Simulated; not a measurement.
**GeSe2: pressure against volume**

GeSe2, I-42d, a = 6.067 Å, c = 9.651 Å. This isn't the usual stable structure of the compound. The program: PBE, PAW, 420 eV, Γ-centred 6×6×6 mesh on 6 atoms, Gaussian smearing 0.02 eV; no spin polarisation. Shape and atoms are relaxed at each volume; pressure is positive in compression.

| V (Å³/atom) | P (GPa) |
| --- | --- |
| 26.056 | ? |
| 26.944 | 1.60 |
| 27.832 | 0.99 |
| 28.720 | 0.46 |
| 29.609 | 0.00 |
| 30.497 | -0.41 |
| 31.385 | -0.74 |
| 32.569 | -1.10 |

Problem. Take V0 = 29.609 Å³/atom, fit the third-order Birch–Murnaghan form to the other rows, and predict the missing pressure.

Solution. With the Eulerian strain f = ½[(V0/V)^(2/3) − 1] and y = P/[3f(1 + 2f)^(5/2)], the form is the line y = B0 + 1.5 B0 (B0′ − 4) f. Rows (f, y): 0.03245, 14.04; 0.02106, 14.13; 0.01027, 14.19; -0.00975, 14.72; -0.01905, 14.27; -0.03077, 13.97. Means f = 0.0007017, y = 14.220; Σ(Δf)² = 0.003004, ΣΔfΔy = -0.006180; the slope is their ratio. y = 14.22 − 2.057 f GPa, so B0 = 14.2 GPa and B0′ = 4 + 2 × (-2.057)/(3 × 14.22) = 3.90. At V = 26.056, f = 0.04448, y = 14.129 and P = 2.33 GPa. The run gave 2.30 GPa, so the fit is 0.03 GPa too high, a small miss on the scale of the series.

Wall times with 6 atoms in the input, where recorded: PBE cell relaxation, 20 s on 4 threads of Arm Neoverse V1; PBE fixed-volume relaxation (5 runs), 62 to 70 s each on 2 threads of Arm Neoverse V2. This isn't a like-for-like benchmark. The hosts were shared, so the times are rough. The program was a development build.
